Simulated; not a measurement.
**FeB4: experiment and calculation**

**What was measured.**

“Peierls distortion, magnetism, and high hardness of manganese tetraboride”, 2013, arxiv:1312.6982 quotes, for a bulk crystal of FeB4: bulk modulus 252 ± 5 GPa.

The runs below are set against these values where they give the same quantity.

These are results of an electronic-structure code, DFT PBE, scalar-relativistic, plane waves, PAW, not measurements.

Cutoff 420 eV; k points 8×8×12 on the computed 10-atom cell (Γ-centred); Gaussian smearing, width 0.10 eV; no spin polarisation.

Relaxed structure, symmetry kept:

```
Fe B
1.0
     4.51873    0.00000    0.00000
     0.00000    5.27895    0.00000
     0.00000    0.00000    3.00553
Fe B
2 8
Cartesian
  0.0000 0.0000 0.0000
  2.2594 2.6395 1.5028
  1.1255 1.6515 0.0000
  3.3933 3.6274 0.0000
  3.3848 0.9879 1.5028
  1.1339 4.2910 1.5028
  1.5315 0.6699 1.5028
  2.9873 4.6090 1.5028
  3.7908 1.9696 0.0000
  0.7279 3.3094 0.0000
```

```
Space group                                                       : Pnnm (No. 58)
Volume per atom                                                   : 7.17 Å³
Formation energy from the elements' standard states (uncorrected) : -0.175 eV/atom
Kohn–Sham band gap                                                : none (metal)
Density of states at the Fermi level                              : 4.32 states/eV per cell
Löwdin character within 0.5 eV of the Fermi level                 : Fe 3d 52 %, B 2p 42 %
Bulk modulus                                                      : 267 GPa
Its pressure derivative                                           : 4.0
Bader charges (e)                                                 : Fe (2 in the cell) 0.47, B (4 in the cell) -0.19, B (4 in the cell) -0.04
```

Spin polarisation was left out, and a magnetic state may lie lower.

A ferromagnetic start lost its moments in a first run, so spin was left out; other magnetic orders weren't tried.

Against the measured bulk modulus of FeB4, 252 GPa (quoted in the paper above), the calculated 267 GPa is off by +5.8 %. The calculation is for 0 K without zero-point motion. The calculated magnetic order may not be the real one, and cell, gap and energy hang on it, so these differences aren't the functional's alone. Lattice constants aren't compared, since papers order the axes of such cells in different ways.

Cost: 9 runs of about 32 core-minutes in all, on Arm Neoverse V1 (shared hosts).